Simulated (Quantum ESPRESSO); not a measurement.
Runs of Quantum ESPRESSO 7.5 on CaH2O2 (Portlandite). It takes space group P-3m1 (No. 164, trigonal). Conventional cell: a = 3.589 Å, b = 3.589 Å, c = 4.911 Å, α = 90.00°, β = 90.00°, γ = 120.00°. Ca (site symmetry -3m) has 6 O at 2.37 Å as nearest neighbours. O (site symmetry 3m) is surrounded by 1 H at 0.95 Å. H (site symmetry 3m) is surrounded by 1 O at 0.95 Å. 

```tsv
task	level	potentials or basis	k mesh	cutoff (eV)	form of the LDA correlation	SCF threshold	symmetry	gap on the mesh (eV)	pressure (GPa)	V0 of scaled cells (Å³/atom)	B0 (GPa)	largest force (eV/Å)
equation of state	LDA	GBRV 1.5 LDA	9 × 9 × 6	612	PZ81	1e-09 Ry	-	-	-	10.81	97	-
band structure	r2SCAN	SG15 PBE 1.2	7 × 7 × 4	1197	-	1e-08 Ry	off	4.77	(d)	-	-	0.44
band structure	LDA	GBRV 1.5 LDA	9 × 9 × 6	612	PZ81	1e-09 Ry	-	3.98	(a)	-	-	1.98
band structure	PBEsol	GBRV 1.5 PBEsol	9 × 9 × 6	612	-	1e-09 Ry	-	4.12	1.4	-	-	1.72
equation of state	PBEsol	GBRV 1.5 PBEsol	9 × 9 × 6	612	-	1e-09 Ry	-	-	-	(c)	(b)	-
```

Alike in all rows: no spin polarisation; cell as given; smearing fermi-dirac 0.05 eV.

Question: Fill in the values left out.

Answer: (a) -1.4; (b) 90; (c) 11.13; (d) 0.0.

Caveats: the cell was scaled at fixed shape and fractional positions, which overstates the stiffness of a crystal with free parameters, most of all of layers and chains (some runs); forces of over 1 eV/Å show positions far from the minimum, so gaps and moduli don't describe the material at rest (some runs); the potentials were made for another functional, which shifts forces and pressure (some runs).

Wall-clock times with 5 atoms in the input: LDA band structure, 19 s; PBEsol band structure, 19 s; LDA equation of state, 79 s; PBEsol equation of state, 80 s; r2SCAN band structure, 4.7 min. They ran on 2 MPI ranks of Intel Xeon 6975P-C (Granite Rapids). This isn't a like-for-like benchmark. The hosts were shared with other jobs, which can slow a run.
